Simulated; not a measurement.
**CdO2: the effect of functional**

CdO2:

```
CELL_PARAMETERS angstrom
3.54441 0.00000 0.00000
-1.77220 3.06955 0.00000
0.00000 0.00000 4.22943
ATOMIC_POSITIONS crystal
Cd 0.00000 0.00000 0.00000
O 0.33333 0.66667 0.24422
O 0.66667 0.33333 0.75578
```

The cell comes from a database or a generator and needn't be the stable form of this composition.

The cell isn't the ideal one: volume scaled by 1.06.

Alike in all runs:

- Program: an electronic-structure code
- Task: single point
- Potentials or basis: all-electron LAPW, scalar-relativistic
- Cutoff: 298 eV (chosen from the basis error)
- Basis error allowed: 0.002 eV/atom
- k mesh: 9 × 9 × 7
- Occupations: fermi-dirac, width 0.05 eV
- Spin: no spin polarisation

| functional | pressure (GPa) | largest force (eV/Å) |
| --- | --- | --- |
| LDA | ? | ? |
| PBEsol | -13.4 | 0.57 |
| r2SCAN | -12.9 | 0.51 |

Question: What does the run with functional LDA give?

Answer: Pressure -17.4 GPa; largest force 0.74 eV/Å.

Wall times with 3 atoms in the input: LDA single point, 12 s; PBEsol single point, 13 s; r2SCAN single point, 14 s. They ran on 2 threads of Intel Xeon Platinum 8488C (Sapphire Rapids). This isn't a like-for-like benchmark. The hosts were shared with other jobs. The program was a development build.
